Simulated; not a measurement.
**Structure search for HfOs**

The calculation used DFT PBE, scalar-relativistic, plane waves, PAW. All cells share a 420 eV cutoff and Γ-centred k meshes spaced at most about 0.3 Å⁻¹ (about 0.25 or finer for metals, 2π included). No spin polarisation.

Formation energies are uncorrected and refer to the elements' standard structures at the same level.

These are static total energies at zero pressure. Only the structures computed here compete, so a lower one can exist. These runs have no spin–orbit coupling, which can matter for Hf and Os.

Invented guesses and database cells were relaxed alike, and ends that match in structure were merged. ΔE counts from the first row. Coordination counts all near atoms (those within 1.25 times the shortest distance at each site; a plus sign parts nearer from farther groups). The ends were matched against large subsets of the Crystallography Open Database and the Materials Project, so a missing match doesn't prove that a structure is unreported.

```tsv
#	reached from	type and space group	atoms	Å³/atom	coordination	ΔE (meV/atom)	gap on mesh (eV)	in databases
1	a cell as deposited in COD	caesium chloride, Pm-3m (No. 221)	2	17.3	Hf 8+6, Os 8+6	0	0.00	COD
2	PrSb type (Fm-3m)	rock salt, Fm-3m (No. 225)	2	19.7	Hf 6, Os 6	1018	0.00	no match
3	random cell	P6/mmm (No. 191)	4	25.1	Hf 8, Os 3+6	1096	0.00	no match
4	random cell	P6/mmm (No. 191)	2	18.5	Hf 2+6, Os 2+6	1359	0.00	no match
5	random cell	P6/mmm (No. 191)	4	22.6	Hf 9, Os 2	1584	0.00	no match
6	AlAs type (F-43m)	zinc blende, F-43m (No. 216)	2	26.3	Hf 4, Os 4	1954	0.00	no match
```

The lowest: Space group Pm-3m (No. 221), cubic, a = 3.261 Å. Hf has 8 Os at 2.82 Å and 6 Hf at 3.26 Å; Os has 8 Hf at 2.82 Å and 6 Os at 3.26 Å. Its energy over the elements is −0.66 eV/atom. It is a structure that the Crystallography Open Database (COD) lists.

```
CELL_PARAMETERS angstrom
3.26064 0.00000 0.00000
0.00000 3.26064 0.00000
0.00000 0.00000 3.26064
ATOMIC_POSITIONS crystal
Hf 0.00000 0.00000 0.00000
Os 0.50000 0.50000 0.50000
```

The second: Space group Fm-3m (No. 225), cubic, a = 5.398 Å. Hf is surrounded by 6 Os at 2.70 Å and 12 Hf at 3.82 Å; Os is surrounded by 6 Hf at 2.70 Å. Counting all near atoms, the first has Hf 8+6, Os 8+6 and the second has Hf 6, Os 6. Cells relaxed within their symmetry can be saddle points.

```cif
data_structure
_symmetry_space_group_name_H-M 'Fm-3m'
_symmetry_Int_Tables_number 225
_cell_length_a 5.3976
_cell_length_b 5.3976
_cell_length_c 5.3976
_cell_angle_alpha 90.000
_cell_angle_beta 90.000
_cell_angle_gamma 90.000
_cell_volume 157.25
loop_
_atom_site_label
_atom_site_type_symbol
_atom_site_symmetry_multiplicity
_atom_site_Wyckoff_symbol
_atom_site_fract_x
_atom_site_fract_y
_atom_site_fract_z
_atom_site_occupancy
Hf1 Hf 4 a 0.00000 0.00000 0.00000 1
Os1 Os 4 b 0.50000 0.00000 0.00000 1
```

Some structure types and database cells were kept out of the candidates from the start, so a known form may be missing.
